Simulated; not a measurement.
# WS2 (Tungstenite): a point defect seen from the nuclei (N on an S site), part 2 of 3

Wanted: the field gradients around N on an S site in WS2 (Tungstenite), cell charge -1, before and after the neighbours move. The cell is a supercell built from a structure deposited in the COD (the entry's cell lengths or inner coordinates differ somewhat from later room-temperature determinations). Planned: a single point, then a relaxation, then a check of hubbard.

DFT, PBE, plane-wave PAW, default files, scalar-relativistic, as far as a step names no other. Earlier steps stand in the parts before.

### 3 Ions relaxed

The COD entry's cell or inner coordinates are ideal or old and differ from later refinements, so a difference from it is no clean test against experiment.

Edit input.yaml of step 2 so:

```diff
@@ -75 +75,8 @@
     contact_densities: true
+  write_density: true
+  write_potential: true
+  elf: true
+  volumetric_format: npy
+relax:
+  f_tol: 0.03
+  max_steps: 40
```

Command:

```
> dft run input.yaml --threads 4 --pin off --max-ram 8192MiB --backend cpu --events-out ev --progress --plain --runs-dir out
```

Output:

```text
Warning: output.stress: scf.convergence.dr2_threshold = 1e-7 eV (the SCF's general default) is looser than the 5.4e-9 eV advised for a printed stress (1e-10 eV for each atom of the cell: 54). What an SCF threshold leaves in a stress goes as its square root, and in the free energy as the threshold itself, and one threshold admits the most on a small cell: of the crystals measured, under no hybrid functional and no lock of the moments, on runs that ended without the residual-converged pass, on stresses that held no estimate of that error, the worst erred by over 100 MPa in a component at 1e-7 eV an atom and by under 5 at 1e-10. Every solve of this run answers to scf.convergence.dr2_threshold, and the tensor of one is reported: a single SCF on the reported geometry and on this run's grids (its basis.xc_grid and basis.ecutrho_ratio typed), with scf.convergence.dr2_threshold at 5.4e-9 eV or tighter, prints it and tightens no other solve. Else set scf.convergence.dr2_threshold to 5.4e-9 eV or tighter. The threshold is an SCF's pass mark: one that does not reach it within its budget of iterations ends unconverged, or closes short of it on a stop that the run arms, and scf.convergence.dr2_threshold's page says what that costs each kind of run
Warning: RAYON_NUM_THREADS=4 ignored (pool sized by the plan → 4); use --threads N
W: output.efg is read without spin–orbit coupling, which moves field gradients at and beside such atoms by some per cent and up to a factor of two; PAW files take it under magnetization.noncollinear and magnetization.spin_orbit
[... 10 set-up lines as earlier in the session ...]
Crystal: 54 atoms, lattice volume = 985.229 Å³
Basis set: ecut = 420 eV, 19181 PW (Γ), exchange–correlation on 128×128×180 points (8 copies of the dense FFT grid, shifted against one another)
Bands: 288, of which v1, the nominal top of the filled ones, is band 234 counted from 1 (233 counted from 0)
[... 2 set-up lines as earlier in the session ...]
k-points: 6 of 18 (time reversal used)
[... 10 set-up lines as earlier in the session ...]
SCF iter   1: F=—  HF=-218912.744134 eV  |F-HF|=—  |Δ(HF+E_count)|=         —  Δρ=6.74e-3  dr2=1.09e0  ethr=1.77e-3  ⟨swp⟩=6.2  Hψ=7008  notcnv=0  defer=38
preconditioner: auto → Resta (q_TF=auto, 2.410 Å⁻¹)  ε∞=7.5  [insulator: Δε(μ)=1.120 eV  Ē_g=8.367 eV  σ=0.010 eV  W_gap=1.00  n_scr=236 (ndim 8)  ℏωp=21.3 eV  f_vac=0.026  D(μ)=0.00/eV (n_scr^D=0)  ε∞_Penn≈7.5]
SCF iter   2: F=—  HF=-218912.654299 eV  |F-HF|=—  |Δ(HF+E_count)|=   8.98e-2  Δρ=3.73e-3  dr2=2.10e-1  ethr=2.33e-4  ⟨swp⟩=2.3  Hψ=2634  notcnv=0  defer=284
SCF iter   3: F=—  HF=-218912.655262 eV  |F-HF|=—  |Δ(HF+E_count)|=   9.63e-4  Δρ=2.19e-3  dr2=1.14e-1  ethr=4.49e-5  ⟨swp⟩=2.0  Hψ=2246  notcnv=0  defer=284
SCF iter   4: F=—  HF=-218912.649886 eV  |F-HF|=—  |Δ(HF+E_count)|=   5.38e-3  Δρ=1.54e-3  dr2=5.95e-2  ethr=2.43e-5  ⟨swp⟩=2.3  Hψ=2253  notcnv=0  defer=284
SCF iter   5: F=—  HF=-218912.639708 eV  |F-HF|=—  |Δ(HF+E_count)|=   1.02e-2  Δρ=5.42e-4  dr2=7.08e-3  ethr=1.27e-5  ⟨swp⟩=2.5  Hψ=2704  notcnv=0  defer=287
SCF iter   6: F=—  HF=-218912.639937 eV  |F-HF|=—  |Δ(HF+E_count)|=   2.29e-4  Δρ=3.63e-4  dr2=3.39e-3  ethr=1.51e-6  ⟨swp⟩=2.0  Hψ=2258  notcnv=0  defer=289
SCF iter   7: F=—  HF=-218912.639619 eV  |F-HF|=—  |Δ(HF+E_count)|=   3.18e-4  Δρ=9.44e-5  dr2=8.03e-5  ethr=7.25e-7  ⟨swp⟩=2.0  Hψ=2181  notcnv=0  defer=289
SCF iter   8: F=-218912.639672 eV  HF=-218912.639682 eV  |F-HF|=1.03e-5  |Δ(HF+E_count)|=   6.27e-5  Δρ=2.86e-5  dr2=1.93e-5  ethr=4.81e-9  ⟨swp⟩=11.0  Hψ=15579  notcnv=0
SCF 1 converged in 8 iterations: F = -218912.639672 eV  dr2 = 1.93e-5
relax step   1: F+E_penalty+E_count = -218912.63967187 eV  Δ(F+E_penalty+E_count) = +0.000e0 eV  max|allowed force component| = 4.767e0 eV/Å  Δτ_max = 0.0000 Å  (8 SCF iters, dr2 threshold 2.25e-5 eV, accepted)
[... 12 lines left out ...]
relax step   2: F+E_penalty+E_count = -218913.87396048 eV  Δ(F+E_penalty+E_count) = -1.234e0 eV  max|allowed force component| = 3.239e0 eV/Å  Δτ_max = 0.1949 Å  (7 SCF iters, dr2 threshold 1.00e-4 eV, accepted)
[... 8 lines left out ...]
relax step   3: F+E_penalty+E_count = -218914.41938615 eV  Δ(F+E_penalty+E_count) = -5.454e-1 eV  max|allowed force component| = 7.641e-1 eV/Å  Δτ_max = 0.1949 Å  (6 SCF iters, dr2 threshold 1.00e-4 eV, accepted)
[... 9 lines left out ...]
relax step   4: F+E_penalty+E_count = -218914.49559966 eV  Δ(F+E_penalty+E_count) = -7.621e-2 eV  max|allowed force component| = 2.090e-1 eV/Å  Δτ_max = 0.1241 Å  (7 SCF iters, dr2 threshold 3.65e-5 eV, accepted)
[... 8 lines left out ...]
relax step   5: F+E_penalty+E_count = -218914.50822014 eV  Δ(F+E_penalty+E_count) = -1.262e-2 eV  max|allowed force component| = 3.262e-2 eV/Å  Δτ_max = 0.0183 Å  (6 SCF iters, dr2 threshold 2.73e-6 eV, accepted)
[... 8 lines left out ...]
relax step   6: F+E_penalty+E_count = -218914.50837929 eV  Δ(F+E_penalty+E_count) = -1.592e-4 eV  max|allowed force component| = 4.407e-3 eV/Å  Δτ_max = 0.0035 Å  (7 SCF iters, accepted)
NSCF: frozen V_eff on 6 k-points
the band table was solved once a step of the walk had ended and its energy, with any forces and stress, was formed, with the checks that follow a solve (7092 applications of the Hamiltonian). They found nothing against the state; the energy, forces and stress were not computed again (output.eigenvalues in the input reference)
SCF converged after 7 iterations
Free energy (F): -218914.508379 eV
Harris-Foulkes:  -218914.508379 eV  (|F-HF|=2.53e-9)
Internal energy: -218914.508379 eV  (E = F + TS)
E sigma→0 (E₀):  -218914.508379 eV
Fermi energy:    11.765835 eV
--- Per-component energies (eV) ---
[... 15 lines left out ...]
--- Forces (eV/Å), atoms counted from 1 ---
  atom   1  W      0.00000000    -0.00000000     0.00116717
  atom   2  W      0.00000662    -0.00041541     0.00074561
  atom   3  W     -0.00035644     0.00021344     0.00074561
  atom   4  W     -0.00036307     0.00020197     0.00074561
  atom   5  W     -0.00000662    -0.00041541     0.00074561
  atom   6  W      0.00000000    -0.00000000     0.00084893
[... 48 lines left out ...]
  max |Σ_I F_I| component: 1.36e-5 eV/Å
--- Stress (GPa, compression-positive) ---
        0.127340       0.000000      -0.000000
        0.000000       0.127340       0.000000
       -0.000000       0.000000       2.073169
  P = ⅓ Tr σ = 0.7759 GPa (7.759 kbar)
--- PAW observables at the nuclei: V_zz in 10²¹ V/m², potentials from the cell's mean, atoms counted from 1 ---
  atom   1  W  V_zz =   -17.730632   η = 0.0000   by run symmetry: allowed
            electrostatic potential = -14805.082252 V   contact ρ = 8821985.961113 e/Å³
  atom   2  W  V_zz =   -17.625002   η = 0.0018   by run symmetry: allowed
            electrostatic potential = -14805.077575 V   contact ρ = 8821985.738175 e/Å³
  atom   3  W  V_zz =   -17.625002   η = 0.0018   by run symmetry: allowed
            electrostatic potential = -14805.077575 V   contact ρ = 8821985.738118 e/Å³
  atom   4  W  V_zz =   -17.625002   η = 0.0018   by run symmetry: allowed
            electrostatic potential = -14805.077575 V   contact ρ = 8821985.738188 e/Å³
  atom   5  W  V_zz =   -17.625002   η = 0.0018   by run symmetry: allowed
            electrostatic potential = -14805.077575 V   contact ρ = 8821985.738175 e/Å³
  atom   6  W  V_zz =   -17.594295   η = 0.0000   by run symmetry: allowed
            electrostatic potential = -14805.076156 V   contact ρ = 8821985.739183 e/Å³
  atom   7  W  V_zz =   -17.625002   η = 0.0018   by run symmetry: allowed
            electrostatic potential = -14805.077575 V   contact ρ = 8821985.738188 e/Å³
  atom   8  W  V_zz =   -17.501483   η = 0.0000   by run symmetry: allowed
            electrostatic potential = -14805.074870 V   contact ρ = 8821985.815914 e/Å³
  atom   9  W  V_zz =   -17.625002   η = 0.0018   by run symmetry: allowed
            electrostatic potential = -14805.077575 V   contact ρ = 8821985.738118 e/Å³
  atom  10  W  V_zz =   -19.381200   η = 0.0645   by run symmetry: allowed
            electrostatic potential = -14805.573540 V   contact ρ = 8821994.876145 e/Å³
  atom  11  W  V_zz =   -19.381200   η = 0.0645   by run symmetry: allowed
            electrostatic potential = -14805.573540 V   contact ρ = 8821994.876144 e/Å³
  atom  12  W  V_zz =   -16.490835   η = 0.0999   by run symmetry: allowed
            electrostatic potential = -14805.612201 V   contact ρ = 8821980.006167 e/Å³
  atom  13  W  V_zz =   -16.490835   η = 0.0999   by run symmetry: allowed
            electrostatic potential = -14805.612201 V   contact ρ = 8821980.006184 e/Å³
  atom  14  W  V_zz =   -16.494195   η = 0.0112   by run symmetry: allowed
            electrostatic potential = -14805.540227 V   contact ρ = 8821985.994412 e/Å³
  atom  15  W  V_zz =   -16.490835   η = 0.0999   by run symmetry: allowed
            electrostatic potential = -14805.612201 V   contact ρ = 8821980.006167 e/Å³
  atom  16  W  V_zz =   -19.381200   η = 0.0645   by run symmetry: allowed
            electrostatic potential = -14805.573540 V   contact ρ = 8821994.876145 e/Å³
  atom  17  W  V_zz =   -16.494195   η = 0.0112   by run symmetry: allowed
            electrostatic potential = -14805.540227 V   contact ρ = 8821985.994412 e/Å³
  atom  18  W  V_zz =   -16.494195   η = 0.0112   by run symmetry: allowed
            electrostatic potential = -14805.540227 V   contact ρ = 8821985.994439 e/Å³
  atom  19  N  V_zz =    -2.440693   η = 0.0000   by run symmetry: allowed   C_q = -1.2063 MHz
            electrostatic potential = -519.674111 V   contact ρ = 1417.191585 e/Å³
  atom  20  S  V_zz =    -4.156816   η = 0.2847   by run symmetry: allowed   C_q = +6.9755 MHz
            electrostatic potential = -1638.307488 V   contact ρ = 19770.146945 e/Å³
  atom  21  S  V_zz =    -4.156816   η = 0.2847   by run symmetry: allowed   C_q = +6.9755 MHz
            electrostatic potential = -1638.307488 V   contact ρ = 19770.146945 e/Å³
  atom  22  S  V_zz =    -4.156816   η = 0.2847   by run symmetry: allowed   C_q = +6.9755 MHz
            electrostatic potential = -1638.307488 V   contact ρ = 19770.146945 e/Å³
  atom  23  S  V_zz =    -4.156816   η = 0.2847   by run symmetry: allowed   C_q = +6.9755 MHz
            electrostatic potential = -1638.307488 V   contact ρ = 19770.146945 e/Å³
  atom  24  S  V_zz =    -4.377720   η = 0.0000   by run symmetry: allowed   C_q = +7.3462 MHz
            electrostatic potential = -1638.177286 V   contact ρ = 19770.231592 e/Å³
  atom  25  S  V_zz =    -4.156816   η = 0.2847   by run symmetry: allowed   C_q = +6.9755 MHz
            electrostatic potential = -1638.307488 V   contact ρ = 19770.146945 e/Å³
  atom  26  S  V_zz =    -4.439985   η = 0.0000   by run symmetry: allowed   C_q = +7.4507 MHz
            electrostatic potential = -1638.181055 V   contact ρ = 19770.263989 e/Å³
  atom  27  S  V_zz =    -4.156816   η = 0.2847   by run symmetry: allowed   C_q = +6.9755 MHz
            electrostatic potential = -1638.307488 V   contact ρ = 19770.146945 e/Å³
  atom  28  S  V_zz =    -4.629120   η = 0.0058   by run symmetry: allowed   C_q = +7.7681 MHz
            electrostatic potential = -1637.757054 V   contact ρ = 19770.855837 e/Å³
  atom  29  S  V_zz =    -4.629120   η = 0.0058   by run symmetry: allowed   C_q = +7.7681 MHz
            electrostatic potential = -1637.757054 V   contact ρ = 19770.855838 e/Å³
  atom  30  S  V_zz =    -4.637252   η = 0.0063   by run symmetry: allowed   C_q = +7.7817 MHz
            electrostatic potential = -1637.756179 V   contact ρ = 19770.806679 e/Å³
  atom  31  S  V_zz =    -4.637252   η = 0.0063   by run symmetry: allowed   C_q = +7.7817 MHz
            electrostatic potential = -1637.756179 V   contact ρ = 19770.806679 e/Å³
  atom  32  S  V_zz =    -4.650851   η = 0.0001   by run symmetry: allowed   C_q = +7.8045 MHz
            electrostatic potential = -1637.753093 V   contact ρ = 19770.800059 e/Å³
  atom  33  S  V_zz =    -4.637252   η = 0.0063   by run symmetry: allowed   C_q = +7.7817 MHz
            electrostatic potential = -1637.756179 V   contact ρ = 19770.806679 e/Å³
  atom  34  S  V_zz =    -4.629120   η = 0.0058   by run symmetry: allowed   C_q = +7.7681 MHz
            electrostatic potential = -1637.757054 V   contact ρ = 19770.855837 e/Å³
  atom  35  S  V_zz =    -4.650851   η = 0.0001   by run symmetry: allowed   C_q = +7.8045 MHz
            electrostatic potential = -1637.753093 V   contact ρ = 19770.800059 e/Å³
  atom  36  S  V_zz =    -4.650851   η = 0.0001   by run symmetry: allowed   C_q = +7.8045 MHz
            electrostatic potential = -1637.753093 V   contact ρ = 19770.800059 e/Å³
  atom  37  S  V_zz =    -4.959645   η = 0.0000   by run symmetry: allowed   C_q = +8.3227 MHz
            electrostatic potential = -1638.365818 V   contact ρ = 19770.839661 e/Å³
  atom  38  S  V_zz =    -4.618689   η = 0.1390   by run symmetry: allowed   C_q = +7.7506 MHz
            electrostatic potential = -1638.245629 V   contact ρ = 19770.104137 e/Å³
  atom  39  S  V_zz =    -4.618689   η = 0.1390   by run symmetry: allowed   C_q = +7.7506 MHz
            electrostatic potential = -1638.245629 V   contact ρ = 19770.104137 e/Å³
  atom  40  S  V_zz =    -4.618689   η = 0.1390   by run symmetry: allowed   C_q = +7.7506 MHz
            electrostatic potential = -1638.245629 V   contact ρ = 19770.104138 e/Å³
  atom  41  S  V_zz =    -4.618689   η = 0.1390   by run symmetry: allowed   C_q = +7.7506 MHz
            electrostatic potential = -1638.245629 V   contact ρ = 19770.104137 e/Å³
  atom  42  S  V_zz =    -4.501766   η = 0.0000   by run symmetry: allowed   C_q = +7.5543 MHz
            electrostatic potential = -1638.169848 V   contact ρ = 19770.193313 e/Å³
  atom  43  S  V_zz =    -4.618689   η = 0.1390   by run symmetry: allowed   C_q = +7.7506 MHz
            electrostatic potential = -1638.245629 V   contact ρ = 19770.104138 e/Å³
  atom  44  S  V_zz =    -4.322355   η = 0.0000   by run symmetry: allowed   C_q = +7.2533 MHz
            electrostatic potential = -1638.193099 V   contact ρ = 19770.151173 e/Å³
  atom  45  S  V_zz =    -4.618689   η = 0.1390   by run symmetry: allowed   C_q = +7.7506 MHz
            electrostatic potential = -1638.245629 V   contact ρ = 19770.104137 e/Å³
  atom  46  S  V_zz =    -4.731871   η = 0.0075   by run symmetry: allowed   C_q = +7.9405 MHz
            electrostatic potential = -1637.770582 V   contact ρ = 19770.940920 e/Å³
  atom  47  S  V_zz =    -4.731871   η = 0.0075   by run symmetry: allowed   C_q = +7.9405 MHz
            electrostatic potential = -1637.770582 V   contact ρ = 19770.940920 e/Å³
  atom  48  S  V_zz =    -4.651249   η = 0.0031   by run symmetry: allowed   C_q = +7.8052 MHz
            electrostatic potential = -1637.757314 V   contact ρ = 19770.862119 e/Å³
  atom  49  S  V_zz =    -4.651249   η = 0.0031   by run symmetry: allowed   C_q = +7.8052 MHz
            electrostatic potential = -1637.757314 V   contact ρ = 19770.862120 e/Å³
  atom  50  S  V_zz =    -4.606651   η = 0.0150   by run symmetry: allowed   C_q = +7.7303 MHz
            electrostatic potential = -1637.756965 V   contact ρ = 19770.891337 e/Å³
  atom  51  S  V_zz =    -4.651249   η = 0.0031   by run symmetry: allowed   C_q = +7.8052 MHz
            electrostatic potential = -1637.757314 V   contact ρ = 19770.862119 e/Å³
  atom  52  S  V_zz =    -4.731871   η = 0.0075   by run symmetry: allowed   C_q = +7.9405 MHz
            electrostatic potential = -1637.770582 V   contact ρ = 19770.940920 e/Å³
  atom  53  S  V_zz =    -4.606651   η = 0.0150   by run symmetry: allowed   C_q = +7.7303 MHz
            electrostatic potential = -1637.756965 V   contact ρ = 19770.891337 e/Å³
  atom  54  S  V_zz =    -4.606651   η = 0.0150   by run symmetry: allowed   C_q = +7.7303 MHz
            electrostatic potential = -1637.756965 V   contact ρ = 19770.891337 e/Å³
--- Band table (eV; the first three rows and the last of 6) ---
[... 4 lines left out ...]
--- Relaxed structure (6 steps of the walk, 6 accepted, 0 SCFs on fresh bases) ---
  F+E_penalty+E_count = -218914.50837929 eV   max|allowed force component| = 4.407e-3 eV/Å
  atoms:
[... 54 lines left out ...]
--- Löwdin populations: 54 sites ---
  site symbol       q [e]
[... 54 lines left out ...]
  spilling = 0.008991 (of n_electrons = 468.000000)
```

It took 8.3 min on 4 threads of Arm Neoverse V1, shared host; peak memory 6.1 GiB.

Step by step:

```
step  energy change (eV)  largest force component (eV/Å)
   1              0.0000                           4.767
   2             -1.2343                           3.239
   3             -1.7797                           0.764
   4             -1.8559                           0.209
   5             -1.8685                           0.033
   6             -1.8687                           0.004
```

Largest displacement: 0.500 Å (atom 19, N); mean 0.035 Å.

The run ends with gap on the mesh 0.62 eV, largest force 0.006 eV/Å, pressure 0.8 GPa.

Against step 2 (V_zz in 10²¹ V/m²; 10 of 21 rows, with the four largest changes of size):

```
site          atoms  V_zz, PBE  V_zz, PBE relaxed  η, PBE  η, PBE relaxed
   N             19      -0.61              -2.44    0.00            0.00
 W10     10, 11, 16     -16.58             -19.38    0.27            0.06
 S37             37      -4.95              -4.96    0.00            0.00
 S20  20, 21, 22, …      -4.37              -4.16    0.27            0.28
 S46     46, 47, 52      -4.96              -4.73    0.01            0.01
 W14     14, 17, 18     -16.90             -16.49    0.19            0.01
 S38  38, 39, 40, …      -4.44              -4.62    0.16            0.14
  W1              1     -18.21             -17.73    0.00            0.00
 S50     50, 53, 54      -4.80              -4.61    0.00            0.01
 W12     12, 13, 15     -17.04             -16.49    0.18            0.10
```

The printed gradients, by site: 12 of 21, those nearest the defect, the farthest of each element and the two largest gradients.

```
site              atoms  distance from the defect (Å)  V_zz (10²¹ V/m²)     η    C_Q (MHz)
   N                 19                          0.00             -2.44  0.00  -1.21 (¹⁴N)
 W10         10, 11, 16                          2.04            -19.38  0.06            –
 S37                 37                          2.76             -4.96  0.00   8.32 (³³S)
 S20  20, 21, 22, 23, …                          3.18             -4.16  0.28   6.98 (³³S)
 W14         14, 17, 18                          3.81            -16.49  0.01            –
 S46         46, 47, 52                          4.05             -4.73  0.01   7.94 (³³S)
 S38  38, 39, 40, 41, …                          4.10             -4.62  0.14   7.75 (³³S)
 W12         12, 13, 15                          4.97            -16.49  0.10            –
 S50         50, 53, 54                          5.15             -4.61  0.01   7.73 (³³S)
  W1                  1                          5.19            -17.73  0.00            –
 S30         30, 31, 33                          7.52             -4.64  0.01   7.78 (³³S)
  W6                  6                          7.57            -17.59  0.00            –
```

Direction of the V_zz axis (Cartesian unit vector):

```
site  atom      x      y     z
  W1     1   0.00   0.00  1.00
  W2     2   0.00   0.00  1.00
  W6     6   0.00   0.00  1.00
  W8     8   0.00   0.00  1.00
 W10    10   0.40  -0.23  0.89
 W12    12  -0.01   0.00  1.00
 W14    14   0.03   0.02  1.00
   N    19   0.00   0.00  1.00
 S20    20   0.08  -0.06  1.00
 S24    24   0.00   0.00  1.00
```

The sizes of the gradients above 0.15 moved by 3 % in the median, over a factor of two at the site that moves most (small gradients counted from 0.15; N, -0.61 to -2.44).

Density in a lattice plane of the grid's cell (edges 9.54 and 12.50 Å, at 0.221 of the third edge), which holds W and N and S.

Ten even steps from '0' (0.01 e/Å³) to '9' (4.31 e/Å³):
```
011100001000001000
021200022200022200
022200121210121210
011111011100011111
100022100012100013
135211011100011101
048300121200021210
001000021200021200
000000011000001100
000000000000000000
000000000000000000
000001000001000001
100011100011100011
037300037300037300
199910199910199910
037300037300037300
100011100011100011
000001000001000001
000000000000000000
000000000000000000
```
Columns run along the first of these edges and rows up along the second, over one cell in 18 and 20 even steps from the bottom left corner. Atoms in the plane (fractional): W at (0.11, 0.25), W at (0.44, 0.25), W at (0.78, 0.25), N at (0.11, 0.67), S at (0.44, 0.62), S at (0.78, 0.62), S at (0.11, 0.89), S at (0.44, 0.87), S at (0.78, 0.87).

ELF in the same plane.

Ten even steps from ' ' (0.01) to '@' (0.95):
```
++@@@@@@++  ==@@@@@@==  ==@@@@@@--  
####..####..##%%++%%**..##%%++%%**..
**%%==%%**::####..##**::####..####..
::==++==::..--******--..--******--..
::::--::--==::......::==::......::==
::##**%%::..::******::..::******--..
==%%--%%==..%%##::%%**..**%%::####..
..%%@@%%::..%%##--%%**..**%%--%%##..
  ..==..    **@@@@@@==  ==@@@@@@++  
              ::--..      ..--..    
++    ..++##==      ==**==      ==##
##::..--##%%##::..::##%%##::..::##%%
##--::--######--::--######--::--####
::==##==--++::==##==--++::==##==--++
::##  ##::--::##  ##::--::##  ##::--
::==##==--++::==##==--++::==##==--++
##--::--######--::--######--::--####
##::..::##%%##::..::##%%##::..::##%%
--      ==**==      ==**==      ==**
  ::++::      ..::        ..::      
```
Columns run along the first of these edges and rows up along the second, over one cell in 18 and 20 even steps from the bottom left corner. Atoms in the plane (fractional): W at (0.11, 0.25), W at (0.44, 0.25), W at (0.78, 0.25), N at (0.11, 0.67), S at (0.44, 0.62), S at (0.78, 0.62), S at (0.11, 0.89), S at (0.44, 0.87), S at (0.78, 0.87).

Both are smooth fields of the valence electrons: close to the nuclei they are not physical.

Maxima of ELF outside the ion cores: 0.96 beside S, off the lines to its neighbours, 0.9 Å from S; 0.90 beside N, off the lines to its neighbours, 0.8 Å from N; 0.88 on the S–W line, 0.8 Å from S.

(Part 2 of 3 ends here.)
